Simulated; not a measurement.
**Debugging a calculation of Ta2Si**

The input below was meant for crystalline Ta2Si, with PBE, plane waves and PAW. Its settings were carried over from an input for a code that works in rydberg.

```yaml
crystal:
  lattice:
    - [-3.0877629443, 3.0877629443, 2.5236412193]
    - [3.0877629443, -3.0877629443, 2.5236412193]
    - [3.0877629443, 3.0877629443, -2.5236412193]
  atoms:
    - { symbol: Ta, position: [0.66359321, 0.83640679, 0.5] }
    - { symbol: Ta, position: [0.83640679, 0.33640679, 0.17281358] }
    - { symbol: Ta, position: [0.33640679, 0.16359321, 0.5] }
    - { symbol: Ta, position: [0.16359321, 0.66359321, 0.82718642] }
    - { symbol: Si, position: [0.25, 0.25, 0.0] }
    - { symbol: Si, position: [0.75, 0.75, 0.0] }
basis:
  ecutwfc: 50
kpoints:
  mp_grid: { grid: [10, 10, 10] }
hamiltonian:
  xc: pbe
scf:
  occupations: { method: gaussian, width: 0.1 }
  max_iter: 99
output:
  forces: true
  stress: true
  eigenvalues: true
```

Command:

```bash
dft run input.yaml --threads 1 --pin off --max-ram 2560MiB --backend cpu --events-out ev --progress --plain --runs-dir out
```

Output, shortened (HF is the Harris–Foulkes energy, dr2 the density residual in eV):

```text
Warning: basis.ecutwfc = 50 eV is below the records' recommended 420 eV, and the density's cutoff is lower with it unless basis.ecutrho_ratio is high enough to keep the records' density cutoff: compare with a run at a higher cutoff
Pseudopotential: Ta, paw, valence charge 13, recommended cutoff 420 eV (normal)
Pseudopotential: Si, paw, valence charge 4, recommended cutoff 420 eV (normal)
Crystal: 6 atoms, lattice volume = 96.244 Å³
Basis set: ecut = 50 eV, 71 PW (Γ), exchange–correlation on 24×24×24 points (8 copies of the dense FFT grid, shifted against one another)
Bands: 36, of which v1, the nominal top of the filled ones, is band 30 counted from 1 (29 counted from 0)
Symmetry: 16 space group operations
Space group: I4/mcm (ITA 140), of the structure as read, at distance tolerance 4.6e-5 Å
k-points: 102 of 1000
Initial density: superposition of atomic densities, corrected by the library's trained network
SCF iter   1: HF=-40452.939500 eV  Δρ=5.63e-1  dr2=3.48e2
SCF iter   2: HF=-40314.724622 eV  Δρ=3.90e-1  dr2=1.71e2
SCF iter   3: HF=-40181.581271 eV  Δρ=4.66e-2  dr2=2.38e0
SCF iter   4: HF=-40180.089042 eV  Δρ=6.61e-3  dr2=3.22e-2
   ...
SCF iter   8: HF=-40180.200226 eV  Δρ=1.45e-4  dr2=4.07e-5
SCF iter   9: HF=-40180.200211 eV  Δρ=1.03e-5  dr2=1.70e-7
SCF iter  10: F=-40180.200211 eV  HF=-40180.200211 eV  Δρ=2.89e-6  dr2=1.69e-8
SCF 1 converged in 10 iterations: F = -40180.200211 eV  dr2 = 1.69e-8
SCF converged after 10 iterations
Free energy (F): -40180.200211 eV
E sigma→0 (E₀):  -40180.187753 eV
Entropy (-TS):   -0.024916 eV (-4.153 meV/atom)
Fermi energy:    22.160959 eV
--- Forces (eV/Å), atoms counted from 1 ---
  atom   1  Ta     2.22481939    -2.22481939     0.00000000
  atom   2  Ta     2.22481939     2.22481939     0.00000000
  atom   3  Ta    -2.22481939     2.22481939     0.00000000
  atom   4  Ta    -2.22481939    -2.22481939     0.00000000
  atom   5  Si    -0.00000000     0.00000000     0.00000000
  atom   6  Si    -0.00000000     0.00000000     0.00000000
--- Stress (GPa, compression-positive) ---
    -1507.553348      -0.000000      -0.000000
       -0.000000   -1507.553348      -0.000000
       -0.000000      -0.000000   -1524.904564
  P = ⅓ Tr σ = -1513.3371 GPa (-15133.371 kbar)
```

**Question.** The run converged, but its numbers aren't those of the intended crystal and state. Why?

**Answer.** The fault is a cutoff meant in rydberg typed as eV. A bare number is read in eV; 1 Ry is 13.606 eV. The cure is a cutoff in eV, here the recommended one.

The change to the input (which also takes the iteration limit of the reference run):

```diff
 basis:
-  ecutwfc: 50
+  ecutwfc: 420
 scf:
-  max_iter: 99
```

The mended run converges, with a pressure of 2.79 GPa, a largest force of 0.073 eV/Å. The faulty run's energy lay 137 eV per atom higher.

Time of the mended run: 19 s on 1 thread of Intel(R) Xeon(R) Processor @ 2.70GHz, on a shared host, peak memory 0.54 GiB.